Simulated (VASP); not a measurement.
Runs of VASP 6.6.1 on ErS. Symmetry: Fm-3m, No. 225, cubic system. The conventional cell has a = 5.442 Å, b = 5.442 Å, c = 5.442 Å, α = 90.00°, β = 90.00°, γ = 90.00°. Er (site symmetry m-3m) has 6 S at 2.72 Å as nearest neighbours. Around S (site symmetry m-3m) lie 6 Er at 2.72 Å. 

| level | pressure (GPa) | moment (μB) |
| --- | --- | --- |
| revPBE | - | 2.30 |
| AM05 | - | (a) |
| BLYP | - | 2.30 |
| RPBE | - | 2.30 |
| r2SCAN | 3.3 | 2.68 |
| PBEsol | - | 2.30 |
| SCAN | 2.7 | 2.38 |
| PW91 | - | 2.30 |
| LDA | - | (b) |
| PBE | - | 2.30 |

Alike in all rows: task band structure; potentials or basis VASP PAW PBE potentials, release 64 (Er, S); spin collinear, ferromagnetic start; cell as given; k mesh 6 × 6 × 6; cutoff (eV) 520; smearing fermi-dirac 0.05 eV.

Fill in the values left out.

(a) 2.28; (b) 2.27.

Caveats: the magnetic or orbital state may not be the lowest; the PAW data sets were made with another functional, which shifts forces and pressure a little (some runs).

Run times: 10 timed runs behind this (inputs of 2 atoms) took 6.5 to 37 min of wall time each (median 7.5 min), on one MPI rank of Intel Xeon Platinum 8259CL (Skylake/Cascade Lake). The hosts were shared, so the times are rough.
